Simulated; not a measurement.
## SrFeO2: frozen-core PAW against all-electron methods

```yaml
crystal:
  lattice:
    - [3.99107, 0.00000, 0.00000]
    - [0.00000, 3.99107, 0.00000]
    - [0.00000, 0.00000, 3.47481]
  atoms:
    - { symbol: Sr, position: [0.50000, 0.50000, 0.50000] }
    - { symbol: Fe, position: [0.00000, 0.00000, 0.00000] }
    - { symbol: O, position: [0.50000, 0.00000, 0.00000] }
    - { symbol: O, position: [0.00000, 0.50000, 0.00000] }
```

Atoms are numbered in the order listed.

The cell comes from COD entry 4124111, which wasn't checked; take it as a given geometry.

Semilocal functionals without U often leave such compounds metallic or with too small a gap, and the real magnetic order may differ.

The magnetic state is the one reached from the start moments; no search over orders was made, so it needn't be the ground state.

Levels of theory: DFT, PBE, PAW with the program's default frozen-core files, scalar-relativistic; DFT, PBE, all-electron PAW with datasets made for the crystal, scalar-relativistic; DFT, PBE, all-electron LAPW, scalar-relativistic.

For PAW: a Γ-centred 8×8×10 k mesh, Fermi–Dirac smearing of 0.08 eV, cutoff 420 eV, spin-polarised from start moments Fe2 3 μB. The crystal-made all-electron datasets (AE datasets) take a cutoff of 440 eV at this cell. LAPW targets a basis error of 1 meV/atom. The runs share mesh, smearing and spin set-up. Plane-wave (PAW) pressures include the program's estimate of the Pulay term.

Stress and pressure are positive in compression.

Spin–orbit coupling is left out, which moves gradients at and beside heavy atoms by some per cent and at worst by a factor of two.

In a metal, gradients converge slowly with the k mesh: the values move by tens of per cent from one mesh to another, at times in sign, so only the comparison on one mesh counts.

Levels count from the Fermi level.

```csv
quantity,PAW,AE datasets,LAPW
pressure (GPa),-3.59,-3.58,-3.58
stress xx (GPa),-5.38,-5.37,-5.37
stress zz (GPa),-0.02,0.01,0.01
moment of the cell (μB),3.296,3.295,3.295
highest filled spin-up level at Z (eV),-2.231,-2.225,-2.225
lowest empty spin-up level at Z (eV),3.253,3.249,3.249
highest filled spin-up level at R (eV),-0.622,-0.617,-0.617
lowest empty spin-up level at R (eV),3.023,3.017,3.017
highest filled spin-up level at Γ (eV),-2.325,-2.318,-2.318
lowest empty spin-up level at Γ (eV),0.955,0.953,0.952
field gradient Vzz at Sr1 (10²¹ V/m²),-2.58,-2.55,–
```

PAW's pressure differs from the LAPW value by -0.02 GPa. Datasets made for the crystal and LAPW share parts of one code, so their agreement isn't an independent check.

Cost: 3 timed runs behind this (inputs of 4 atoms) took 26 s to 1.7 min of wall time each, on one thread (processor not recorded). The program was a development build.
